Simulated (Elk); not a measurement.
# MnV: near-edge spectrum at the V L2,3 edge

```
Mn V
1.0
     2.85577    0.00000    0.00000
     0.00000    2.85577    0.00000
     0.00000    0.00000    2.85577
Mn V
1 1
Direct
  0.00000 0.00000 0.00000
  0.50000 0.50000 0.50000
```

Atoms are numbered in the order listed.

The conventional cell has a = 2.856 Å, b = 2.856 Å, c = 2.856 Å, α = 90.00°, β = 90.00°, γ = 90.00°. Mn (atom 1) is surrounded by 8 V at 2.47 Å. Around V (atom 2) lie 8 Mn at 2.47 Å.

The cell is the one relaxed in the Materials Project (mp-316), not relaxed further here; entries there can be hypothetical.

Spin polarisation is left out, and whether a magnetic state lies lower isn't shown here.

Computed with DFT, PBE, all-electron APW+lo, Dirac cores, scalar-relativistic bands with second-variational spin-orbit coupling (Elk 11.2.3 with local patches).

Numerical set-up: a Γ-centred 10×10×10 k mesh, Fermi–Dirac smearing of 0.272 eV, R·Kmax = 8 on the mean sphere radius, lmax = 10, no spin polarisation; no run of a second program bears this one out, and levels, gaps and moments can depend on Elk's basis and start; second-variational spin–orbit splittings of p shells run somewhat low.

The V 2p shell is put among the bands by a local orbital, and Im ε is summed over dipole transitions between independent particles: no core hole and no many-body shifts, Lorentzian width 0.27 eV, then smoothed by a Gaussian of σ = 0.45 eV. The mean is that of the xx, yy and zz components. Energies count from the threshold (the core level to the lowest empty state), 495 eV on the Kohn–Sham scale; measured edges lie higher. Transitions from the deeper spin–orbit partner start 7.0 eV higher, and overlap the range shown. Heights depend on the basis, and the smearing of the occupations adds weight just under the threshold. Peak positions grow less certain, by 1 to 2 eV, past some 12 eV over an onset, and fine ripples come from the finite k mesh.

(1) Where do the distinct peaks (prominence of 5 units or more within the range shown) of the orientation-averaged spectrum lie (height, with the largest as 100)?

(2) Tabulate the spectrum, scaled to 100 at the maximum of the mean.

Results:

(1) 1.6 eV (100), 9.3 eV (54).

(2) 
```csv
E − threshold (eV),mean
-1.4,4
-0.8,8
-0.3,18
0.3,45
0.9,83
1.5,100
2.0,98
2.6,85
3.2,54
3.7,34
4.3,26
4.9,21
5.5,18
6.0,17
6.6,18
7.2,26
7.7,42
8.3,53
8.9,53
9.5,53
10.0,47
10.6,36
11.2,29
11.7,25
12.3,22
12.9,20
13.5,19
14.0,16
14.6,14
15.2,14
15.8,13
16.3,13
16.9,16
17.5,19
```

Run time: the Elk run behind this (2 atoms in its input) needed 6.8 min of wall time on one thread (processor not recorded).
